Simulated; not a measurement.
Here is a calculation.

File input.yaml:

```yaml
crystal:
  lattice:
    - [0.0, 2.91, 2.91]
    - [2.91, 0.0, 2.91]
    - [2.91, 2.91, 0.0]
  atoms:
    - { symbol: Se, position: [0.75, 0.75, 0.75] }
    - { symbol: Mn, position: [0.0, 0.0, 0.0], spin: 4.0 }
hamiltonian:
  xc: pbesol
  pseudopotentials: { kind: paw }
  hubbard: { sites: [{ species: Mn, l: d, u_eff: 5.0 }] }
magnetization:
  spin_polarized: true
kpoints:
  mp_grid: { grid: [8, 8, 8] }
scf:
  occupations: { method: fermi_dirac, width: 0.05 }
  n_extra_bands: 6
output:
  forces: true
  stress: true
  eigenvalues: true
  dos: { projected: true, de: 0.05, nscf_kmesh: { grid: [12, 12, 12] } }
```

Potentials or basis: built-in PAW.

Command:

```bash
$ dft run input.yaml --threads 2 --pin off --max-ram 5632MiB --backend cpu --events-out ev --progress --plain --runs-dir out
```

Task: What does it give for the net moment?

Result: 5.00 μB per cell.

Task: Estimate the site moments.

Result: Se +0.01; Mn +4.44 μB.

Task: Estimate the absolute moment.

Result: 5.00 μB per cell.

States per cell in windows of 0.5 eV (zero at the valence-band top; states under -8 eV left out):
```tsv
from (eV)	up	down	Mn 3d up	Mn 3d down	Se 4p up	Se 4p down	Mn 4s up	Mn 4s down
-8.0	0.00	0.00	0.00	0.00	0.00	0.00	0.00	0.00
-7.5	0.00	0.00	0.00	0.00	0.00	0.00	0.00	0.00
-7.0	1.28	0.00	1.07	0.00	0.19	0.00	0.02	0.00
-6.5	1.85	0.00	1.67	0.00	0.16	0.00	0.02	0.00
-6.0	1.70	0.00	1.62	0.00	0.03	0.00	0.02	0.00
-5.5	0.18	0.00	0.16	0.00	0.01	0.00	0.00	0.00
-5.0	0.16	0.04	0.02	0.00	0.10	0.03	0.03	0.01
-4.5	0.41	0.70	0.07	0.02	0.24	0.55	0.08	0.11
-4.0	0.17	0.19	0.04	0.01	0.09	0.15	0.03	0.02
-3.5	0.20	0.39	0.03	0.02	0.14	0.34	0.01	0.02
-3.0	0.36	0.70	0.04	0.05	0.27	0.62	0.01	0.01
-2.5	0.47	0.98	0.05	0.13	0.38	0.84	0.01	0.00
-2.0	0.45	0.00	0.05	0.00	0.37	0.00	0.01	0.00
-1.5	0.44	0.00	0.05	0.00	0.36	0.00	0.00	0.00
-1.0	0.25	0.00	0.03	0.00	0.21	0.00	0.00	0.00
-0.5	0.10	0.00	0.01	0.00	0.08	0.00	0.00	0.00
0.0	0.00	0.00	0.00	0.00	0.00	0.00	0.00	0.00
0.5	0.00	0.00	0.00	0.00	0.00	0.00	0.00	0.00
1.0	0.00	0.00	0.00	0.00	0.00	0.00	0.00	0.00
1.5	0.01	0.21	0.00	0.14	0.00	0.00	0.01	0.00
2.0	0.03	0.44	0.00	0.33	0.01	0.01	0.01	0.02
2.5	0.14	1.17	0.00	0.98	0.02	0.01	0.05	0.05
3.0	0.29	1.52	0.00	1.35	0.03	0.02	0.09	0.04
3.5	0.32	1.40	0.00	1.19	0.03	0.09	0.09	0.03
4.0	0.25	0.38	0.00	0.23	0.03	0.05	0.06	0.05
4.5	0.20	0.35	0.00	0.12	0.03	0.04	0.05	0.09
5.0	0.57	0.33	0.00	0.07	0.06	0.02	0.10	0.07
5.5	0.24	0.17	0.00	0.03	0.02	0.01	0.03	0.03
6.0	0.53	0.32	0.00	0.05	0.02	0.03	0.02	0.06
6.5	0.43	0.68	0.00	0.07	0.02	0.06	0.03	0.10
7.0	0.31	0.46	0.00	0.03	0.01	0.02	0.02	0.02
7.5	0.28	0.53	0.00	0.03	0.01	0.02	0.01	0.04
```

Caveat: the magnetic or orbital state may not be the lowest; a cell with one magnetic atom can't hold antiferromagnetic order, which such compounds often take; the density of states is complete only up to the lowest level of the last band computed. The state reached can hang on the start; a lower one may exist.

Time and hardware: the run behind this (2 atoms in its input) took 4.5 s on 2 threads of Intel Xeon 6975P-C (Granite Rapids), with a peak memory of 0.44 GiB. The host was shared, so the time is rough. The program was a development build.
